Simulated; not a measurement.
## ThS₂: do the settings matter for the field gradients?

Cell: an entry of the Crystallography Open Database (COD; perhaps a calculated or model structure).

```cif
data_ThS2
_symmetry_space_group_name_H-M 'Pnma'
_symmetry_Int_Tables_number 62
_cell_length_a 7.2670
_cell_length_b 4.2730
_cell_length_c 8.6150
_cell_angle_alpha 90.000
_cell_angle_beta 90.000
_cell_angle_gamma 90.000
loop_
_atom_site_label
_atom_site_type_symbol
_atom_site_symmetry_multiplicity
_atom_site_Wyckoff_symbol
_atom_site_fract_x
_atom_site_fract_y
_atom_site_fract_z
Th Th 4 c 0.2475 0.2500 0.1198
S5 S 4 c 0.8597 0.2500 0.0698
S9 S 4 c 0.9703 0.2500 0.6662
```

One atom of each set is listed.

Reference run. The numbers come from a DFT calculation (PBE, plane waves and PAW, scalar-relativistic, 420 eV cutoff, Γ-centred 4×7×4 k-points, Fermi–Dirac smearing 0.02 eV).

Question: The input is changed as follows: `basis.ecutwfc`: not typed → 80 eV; `scf.max_iter`: not typed → 60. What happens to V_zz (10²¹ V/m²) and η?

Answer: 

```json
{"site": "Th", "V_zz reference": "-18.92", "η reference": "0.51", "V_zz changed": "-12.56", "η changed": "0.60"}
{"site": "S5", "V_zz reference": "2.17", "η reference": "0.30", "V_zz changed": "2.05", "η changed": "0.34"}
{"site": "S9", "V_zz reference": "-2.82", "η reference": "0.06", "V_zz changed": "-1.33", "η changed": "0.39"}
```

The largest change of V_zz is on Th, from -18.92 to -12.56. In per cent, |V_zz| changes by -34 on Th, -53 to -5 on S (all sites that start above 0.5). Where |V_zz| stays above 0.1, η moves most on S9, from 0.06 to 0.39. At these positions the changed run has forces up to 0.7 eV/Å, so its atoms aren't at their own equilibrium. Its pressure is 17 GPa, against 1 GPa in the reference run. SCF iterations: 7 and 8. New warnings: cutoff below recommended. The changed input holds a cutoff far too low, so its numbers aren't properties of the crystal.

On the reference run: Spin–orbit coupling is left out, which shifts gradients on Th by tens of per cent.

Of two timed runs behind this (inputs of 12 atoms), the shorter took 9.8 s of wall time and the longer 49 s, on one thread of Intel Xeon Platinum 8259CL (Skylake/Cascade Lake). Launch command: `dft run input.yaml --threads 1 --pin off --max-ram 3072MiB --backend cpu --events-out ev --progress --plain --runs-dir out`. The hosts were shared, and the program was a development build.
